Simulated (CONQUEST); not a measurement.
Li2Se under changes of volume

One of the cells (18.045 Å³/atom); the others are scaled copies at fixed shape and fractional positions:

```
Se Li
1.0
     4.24618    0.00000    0.00000
     0.00000    4.24618    0.00000
     0.00000    0.00000    6.00500
Se Li
2 4
Direct
  0.00000 0.00000 0.00000
  0.50000 0.50000 0.50000
  0.00000 0.50000 0.25000
  0.50000 0.00000 0.75000
  0.00000 0.50000 0.75000
  0.50000 0.00000 0.25000
```

- Program: CONQUEST 1.3
- Functional: PBEsol
- Potentials or basis: PseudoDojo NC PBEsol, DZP, grid of 40 × 40 × 60 points
- k mesh: 6 × 6 × 5
- Occupations: fermi-dirac, width 0.05 eV
- Spin: no spin polarisation

```tsv
volume (Å³/atom)	energy over the lowest point (meV/atom)	pressure (GPa)	gap on the mesh (eV)
16.962	?	?	?
17.323	3.44	1.5	2.89
17.684	0.95	0.8	2.91
18.045	0.00	0.1	2.93
18.406	0.47	-0.5	2.95
18.767	2.21	-1.0	2.96
19.128	5.12	-1.5	2.98
```

Task: What does the run at 16.962 Å³/atom give?

Result: Energy over the lowest point 7.72 meV/atom; pressure 2.3 GPa; gap on the mesh 2.87 eV.

Worked out: A Birch-Murnaghan fit of order 3 (a polynomial in V^(-2/3)) to the other rows has its minimum at 18.10 Å³/atom with B0 = V·E''(V) = 31 GPa and B' = 3.8. It gives 7.64 meV/atom at 16.962 Å³/atom, against the run's 7.72, and -dE/dV = 2.3 GPa, against 2.3. A straight line through the other rows of the gap, of slope 0.894 eV per unit of ln V, extrapolates to 2.87 eV, against the run's 2.87.

Energies are extrapolated to zero smearing.

Caveats: an odd mesh through Γ misses points on the zone boundary, where band edges often lie; the basis of atomic orbitals isn't converged, which shifts pressures, moduli and gaps; the run breaks the cell's symmetry a little (some runs). Spin-orbit coupling on Se is left out.

Timing: 7 timed runs behind this (PBEsol equation of state) took 85 s to 1.7 min of wall time each (median 88 s), on one thread of AMD EPYC 7R43 (Zen 3). Launch command: `OMP_NUM_THREADS=1 Conquest`. The hosts were shared, so the times are rough.
